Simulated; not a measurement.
# ZnCdSe2: how settings move the results

The task here is to estimate one member of a computed series from the others.

Program: an electronic-structure code. Level of theory: DFT PBE, scalar-relativistic, plane waves, PAW. These are calculated values, not measurements.

## Starting point

Symmetry: R3m, No. 160, trigonal system. The conventional cell has a = 4.225 Å, b = 4.225 Å, c = 20.751 Å, α = 90.00°, β = 90.00°, γ = 120.00°. Zn (site symmetry 3m) has 4 Se at 2.47 to 2.55 Å as nearest neighbours. Cd (site symmetry 3m) is surrounded by 4 Se at 2.64 to 2.69 Å. Se (site symmetry 3m) has 3 Zn at 2.55 Å and 1 Cd at 2.69 Å as nearest neighbours. Se (site symmetry 3m) has 1 Zn at 2.47 Å and 3 Cd at 2.64 Å as nearest neighbours.

As a file:

```xyz
4
Lattice="2.1125 1.2196 6.9168 -2.1125 1.2196 6.9168 0.0000 -2.4393 6.9168" Properties=species:S:1:pos:R:3 pbc="T T T"
Zn    0.0000    0.0000   10.3712
Cd    0.0000    0.0000    0.0172
Se    0.0000    0.0000    2.7047
Se    0.0000    0.0000   12.8450
```

The structure comes from the Materials Project (structure only); it is used as listed.

The first run:

File input.yaml:

```yaml
crystal:
  lattice:
    - [2.1124767937, 1.2196390455, 6.9168359716]
    - [-2.1124767937, 1.2196390455, 6.9168359716]
    - [0.0, -2.439278091, 6.9168359716]
  atoms:
    - { symbol: Zn, position: [0.499804, 0.499804, 0.499804] }
    - { symbol: Cd, position: [0.000828, 0.000828, 0.000828] }
    - { symbol: Se, position: [0.130346, 0.130346, 0.130346] }
    - { symbol: Se, position: [0.619022, 0.619022, 0.619022] }
basis:
  ecutwfc: 420
kpoints:
  mp_grid: { grid: [6, 6, 6] }
hamiltonian:
  xc: pbe
scf:
  occupations: { method: gaussian, width: 0.1 }
output:
  forces: true
  stress: true
  eigenvalues: true
```

Among the steps run: Quick check of gap, pressure and forces; The base run, for reference; K-point mesh: 3×3×3; K-point mesh: 6×6×6; K-point mesh set to 12×12×12.

One of the session's tables, all rows but one given; the rest of the session is left out.

```
    mesh  ΔE (meV/atom)  largest change of a force component (eV/Å)  gap on the mesh (eV)
   3×3×3           55.6                                       0.076                 0.601
   6×6×6              ?                                           ?                     ?
   9×9×9           0.09                                       0.000                 0.625
12×12×12           0.00                                       0.000                 0.625
```

Estimate the missing values for 6×6×6.

**Answer.** ΔE (meV/atom): 1.27; largest change of a force component (eV/Å): 0.001; gap on the mesh (eV): 0.624. In the column «ΔE (meV/atom)» it lies between 9×9×9 (0.09) and 3×3×3 (55.6).

Run times: 6 of the runs behind this (PBE single point; inputs of 4 atoms) needed 1 to 19 s of wall time each (median 4.2 s), on 2 threads (processor not recorded). The program was a development build.
